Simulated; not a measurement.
YHg under strain

All numbers below come from DFT PBEsol, scalar-relativistic, plane waves, PAW. Run with 420 eV cutoff, 14×14×14 k-mesh, Gaussian smearing of 0.10 eV, no spin polarisation.

Reference structure (relaxed):

```xyz
2
Lattice="3.6660 0.0000 0.0000 0.0000 3.6660 0.0000 0.0000 0.0000 3.6660" Properties=species:S:1:pos:R:3 pbc="T T T"
Y     1.8330    1.8330    1.8330
Hg    0.0000    0.0000    0.0000
```

Deformation: all cell vectors scaled alike, the atoms relaxed, all within the symmetry that the strain leaves. Energies are extrapolated to zero smearing.

Spin–orbit coupling is left out, which can shift energies with elements as heavy as these.

```
strain (%)  ΔE (meV/atom) a (Å) b (Å) c (Å)
      -6.0          226.9  3.446  3.446  3.446
      -4.0           93.8  3.519  3.519  3.519
      -2.0           21.8  3.593  3.593  3.593
      +0.0            0.0  3.666  3.666  3.666
      +2.0           19.2  3.739  3.739  3.739
      +4.0           71.8  3.813  3.813  3.813
      +6.0          151.0  3.886  3.886  3.886
```

What stiffness (1/V) d²E/dε² at zero strain does a cubic fit over all points give?

A cubic fit gives (1/V) d²E/dε² = 684 GPa at zero strain (nine times the bulk modulus at fixed shape).

Cost: 7 of the runs behind this (PBEsol single point; inputs of 2 atoms) took 3.8 to 7 s of wall time each (median 4.7 s), on one thread of Arm Neoverse V2. Launch command: `dft run input.yaml --threads 1 --pin off --max-ram 2560MiB --backend cpu --events-out ev --progress --plain --runs-dir out`. The hosts were shared, so the times are rough. The program was a development build.
